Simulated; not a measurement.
ScRu: equation of state with PBE

Crystal: ScRu.

```
Ru Sc
1.0
     3.20300    0.00000    0.00000
     0.00000    3.20300    0.00000
     0.00000    0.00000    3.20300
Ru Sc
1 1
Direct
  0.00000 0.00000 0.00000
  0.50000 0.50000 0.50000
```

| Item | Value |
| --- | --- |
| Program | unnamed code |
| Task | equation of state |
| Functional | PBE |
| Potentials or basis | all-electron LAPW, scalar-relativistic |
| Basis error allowed | 0.0005 eV/atom |
| k mesh | 8 × 8 × 8 |
| Occupations | fermi-dirac, width 0.05 eV |
| Spin | no spin polarisation |

| Property | Result |
| --- | --- |
| Equilibrium volume | 16.54 Å³/atom |
| Bulk modulus | 142 GPa |
| Pressure derivative of the bulk modulus | 4.2 |

Energy against volume, from the lowest point:
| volume (Å³/atom) | energy (meV/atom) |
| --- | --- |
| 15.444 | 35.66 |
| 15.773 | 16.63 |
| 16.102 | 4.99 |
| 16.430 | 0.00 |
| 16.759 | 1.00 |
| 17.087 | 7.41 |
| 17.416 | 18.68 |

All runs of the series together: 90 s on 1 thread of Intel(R) Xeon(R) Platinum 8259CL CPU @ 2.50GHz (Skylake/Cascade Lake), with other jobs on the host.

PBE usually gives volumes a little too large and moduli too small. Zero-point motion and thermal expansion aren't in these numbers.
